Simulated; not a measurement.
# Cu vacancy in Cu₂O

These are results of DFT PBE, scalar-relativistic, plane waves, PAW, not measurements. (420 eV cutoff, 3×3×3 k-mesh, Gaussian smearing of 0.02 eV, collinear spin)

Host crystal, relaxed:

```xyz
6
Lattice="4.2982 0.0000 0.0000 0.0000 4.2982 0.0000 0.0000 0.0000 4.2982" Properties=species:S:1:pos:R:3 pbc="T T T"
Cu    1.0746    1.0746    3.2237
Cu    3.2237    1.0746    1.0746
Cu    1.0746    3.2237    1.0746
Cu    3.2237    3.2237    3.2237
O     2.1491    2.1491    2.1491
O     0.0000    0.0000    0.0000
```

Supercell of 24 atoms, rows in host cell vectors: -1 1 1; 1 -1 1; 1 1 -1. Atoms relax at the host's cell from a start displaced at random by 0.06 Å near the defect, so other minima may exist. The cell is small, so energies carry finite-size errors of tenths of an eV. The host's Kohn–Sham gap is 0.48 eV. Atoms are taken from and returned to the elements' standard states. Charged cells are corrected for image charges with the computed static dielectric tensor (mean 9.8) and aligned with the host's potential at far atoms (alignment terms reach 0.70 eV; the program doubts the alignment in some charges, where it is up to 0.70 eV). No band-filling term is added, and the Fermi level counts from the host's valence band top.

Starting moments were lost in some runs.

Defect: Cu vacancy at (0.250, 0.250, 0.750) of the host cell.

(1) What is the formation energy of the neutral defect?

(2) Does the neutral defect carry a moment, and how do its surroundings relax?

(3) Charges 0, -1 were computed. Which is stable where in the gap?

## Answers

(1) 0.43 eV.

(2) It adds no moment. The nearest neighbours before are 2 O at 1.86 Å; after relaxation the atoms near the site are 2 O at 1.78 Å, 2 Cu at 2.98 Å, 4 Cu at 2.99 Å; the largest move is 0.08 Å.

(3) Among the charges computed the stable one is -1 at the valence band top and stays so across the gap. In charge 0 the extra carrier would gain by moving to a band edge of the host, so it isn't bound in the gap. In charge 0 the cell has partly filled bands: a level of the defect may be part filled, the carrier may sit in the host's bands, or levels may cross between the k points, so transitions that involve it are doubtful. Levels between neighbouring charges: (0/-1) -0.02 eV.

Cost: 3 runs of about 64 core-minutes in all, on Intel Xeon Processor @ 2.70GHz (shared hosts).